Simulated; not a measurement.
# Charge transition levels of the Cr on the Al site in AlGaAs2, term by term

These are results of DFT PBE, scalar-relativistic, plane waves, PAW, not measurements. Settings: 420 eV cutoff, 2×2×2 k-mesh, shifted by half a step, Gaussian smearing of 0.01 eV, collinear spin.

Host crystal, relaxed:

```yaml
crystal:
  lattice:
    - [2.02859, 1.17121, 6.62391]
    - [-2.02859, 1.17121, 6.62391]
    - [0.00000, -2.34241, 6.62391]
  atoms:
    - { symbol: Al, position: [0.99973, 0.99973, 0.99973] }
    - { symbol: Ga, position: [0.50017, 0.50017, 0.50017] }
    - { symbol: As, position: [0.12464, 0.12464, 0.12464] }
    - { symbol: As, position: [0.62546, 0.62546, 0.62546] }
```

The Cr on the Al site was set at (0.000, 0.000, 0.000) of the host cell, in a supercell of 48 sites (1133 Å³), relaxed at fixed cell in each charge q. The host's Kohn–Sham gap is 0.68 eV and its static dielectric constant 14.0 (mean). For each charge: the supercell's free energy over the neutral one with q electrons exchanged at the valence band top, F(q) − F(0) + qE_v; the image-charge term; and the term that aligns the potential far from the defect with the host's.

```
 q F(q) − F(0) + qE_v (eV) image charge (eV) alignment (eV)
+1                   -0.422              0.141           0.040
 0                    0.000              0.000           0.000
-1                    0.686              0.141          -0.069
```

**Question.** Add the terms and find the levels between neighbouring charges, ε(q/q′) = [A(q′) − A(q)]/(q − q′), with and without the two corrections.

**Answer.** A(q): -0.241 eV for +1, 0.000 eV for 0, 0.759 eV for -1.
| level | corrected (eV over E_v) | uncorrected (eV) |
| --- | --- | --- |
| (+1/0) | 0.24 | 0.42 |
| (0/-1) | 0.76 | 0.69 |

As a check, a point charge in a simple cubic cell of this volume has q²αe²/(2εL) = 0.140 q² eV (e² = 14.40 eV Å, α = 2.837, L = 10.43 Å); the shape of the real cell can change it somewhat. The term grows as q², so it pushes donor levels down and acceptor levels up. The program doubts the alignment for q = +1, -1, so levels beside it are uncertain by about that term.

**Question.** Which of these charges is lowest with the Fermi level at the valence band top, at mid-gap and at the conduction band bottom?

**Answer.** The line A(q) + qE_F that lies lowest gives the charge: +1 at E_F = 0.00 eV, 0 at E_F = 0.34 eV, 0 at E_F = 0.68 eV. (0/-1) falls outside this Kohn–Sham gap, so the change of charge isn't reached within it; the real gap is usually wider and may hold a localised level, while a level that comes from a carrier in the host's bands only marks the band edge and moves with it. In charge -1 the cell has partly filled levels, from a carrier spread over the host's bands, a defect level that the small cell broadens into a band, or a degenerate defect level that the symmetric start can't split, so the levels beside it are doubtful. In charge -1 the extra carrier may sit in the host's bands, sampled away from their edge; a term of -0.08 eV would put the level beside it at that edge (it also undoes corrections that don't apply to a spread carrier) and isn't included above. Charges beyond those computed could lie lower near the band edges.

**Question.** The neutral defect forms at 2.10 eV with atoms taken from and returned to the elements. What are the formation energies at those three Fermi levels, and what share of sites would hold the defect at 1200 K with E_F at mid-gap, if the host still stood at that temperature?

**Answer.** E_f = E_f(0) + A(q) + qE_F = 1.86, 2.10, 2.10 eV. In the dilute limit the share is exp(−E_f/k_BT) = exp(−2.100/0.1034) = 1.5×10⁻⁹, leaving out degeneracy and vibrational entropy. Both elements stand at their elemental potentials, a limit that the host or competing compounds often put out of reach. The small cell and the narrow Kohn–Sham gap leave errors of tenths of an eV or more, which change the share by orders of magnitude.

1 further run of this set didn't finish or converge.

Cost: 4 runs of about 75 core-minutes in all, on Intel Xeon 6975P-C (Granite Rapids) (shared hosts).